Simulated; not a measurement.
# NbRh3 at several levels of theory

One geometry, relaxed with PBE, and single points on it; plane waves with PAW potentials, scalar-relativistic unless the row names spin-orbit coupling. No spin polarisation. Meshes are on the primitive cell of 4 atoms. Gaps are the least over mesh and band path; pressure is positive in compression. Smearing is Gaussian, 0.10 eV.

```
Nb Rh
1.0
     3.89161    0.00000    0.00000
     0.00000    3.89161    0.00000
     0.00000    0.00000    3.89161
Nb Rh
1 3
Cartesian
  0.0000 0.0000 0.0000
  0.0000 1.9458 1.9458
  1.9458 0.0000 1.9458
  1.9458 1.9458 0.0000
```

```
level cutoff (eV) k mesh gap (eV) pressure (GPa) rough cost with bands (core-min)
  PBE          420  12×12×12         0             0.0                               0.4
```

Task: What do r2SCAN, PBE with spin-orbit coupling, PBEsol give on the same cell?

Result:
| level | cutoff (eV) | k mesh | gap (eV) | pressure (GPa) | rough cost with bands (core-min) |
| --- | --- | --- | --- | --- | --- |
| r2SCAN | 500 | 12×12×12 | 0 | -5.1 | 0.7 |
| PBE with spin-orbit coupling | 420 | 12×12×12 | 0 | 0.1 | 0.9 |
| PBEsol | 420 | 12×12×12 | 0 | -9.3 | 0.4 |

Hardware used for the timed runs behind this: one thread of Intel Xeon 6975P-C (Granite Rapids). The hosts were shared with other jobs. The program was a development build.
